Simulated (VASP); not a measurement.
# CaIn2 under changes of volume

One of the cells (27.650 Å³/atom); the others are scaled copies at fixed shape and fractional positions:

```
In Ca
1.0
     4.93582    0.00000    0.00000
    -2.46791    4.27455    0.00000
     0.00000    0.00000    7.86316
In Ca
4 2
Cartesian
  2.4679 1.4248 0.3891
  0.0000 2.8497 4.3207
  2.4679 1.4248 3.5425
  0.0000 2.8497 7.4740
  0.0000 0.0000 1.9658
  0.0000 0.0000 5.8974
```

The cell comes from a database or a generator and needn't be the stable form of this composition.

| Property | Result |
| --- | --- |
| Program | VASP 6.6.1 |
| Functional | PBE |
| Potentials or basis | VASP PAW PBE potentials, release 64 (In_d, Ca_sv) |
| Cutoff | 520 eV |
| k mesh | 6 × 6 × 4 |
| Occupations | fermi-dirac, width 0.05 eV |
| Spin | no spin polarisation |

| volume (Å³/atom) | energy over the lowest point (meV/atom) | pressure (GPa) | largest force (eV/Å) |
| --- | --- | --- | --- |
| 25.481 | 28.50 | 4.3 | 0.080 |
| 26.024 | 15.99 | 3.1 | 0.065 |
| 26.566 | ? | ? | ? |
| 27.650 | 0.00 | 0.2 | 0.028 |
| 28.192 | 0.57 | -0.6 | 0.018 |
| 28.734 | 3.58 | -1.2 | 0.010 |

Question: What does the run at 26.566 Å³/atom give?

Answer: Energy over the lowest point 7.34 meV/atom; pressure 2.0 GPa; largest force 0.052 eV/Å.

Worked out: A Birch-Murnaghan fit of order 3 (a polynomial in V^(-2/3)) to the other rows has its minimum at 27.80 Å³/atom with B0 = V·E''(V) = 40 GPa and B' = 4.9 at fixed shape and positions, which overstates the stiffness. It gives 7.36 meV/atom at 26.566 Å³/atom, against the run's 7.34, and -dE/dV = 2.0 GPa, against 2.0.

Energies are extrapolated to zero smearing.

Time and hardware: 6 timed runs behind this (PBE equation of state; inputs of 6 atoms) took 95 s to 2 min of wall time each (median 1.8 min), on one MPI rank of Intel Xeon Platinum 8488C (Sapphire Rapids). Launch command: `mpirun -np 1 vasp_std > vasp.out`. The hosts were shared, so the times are rough.
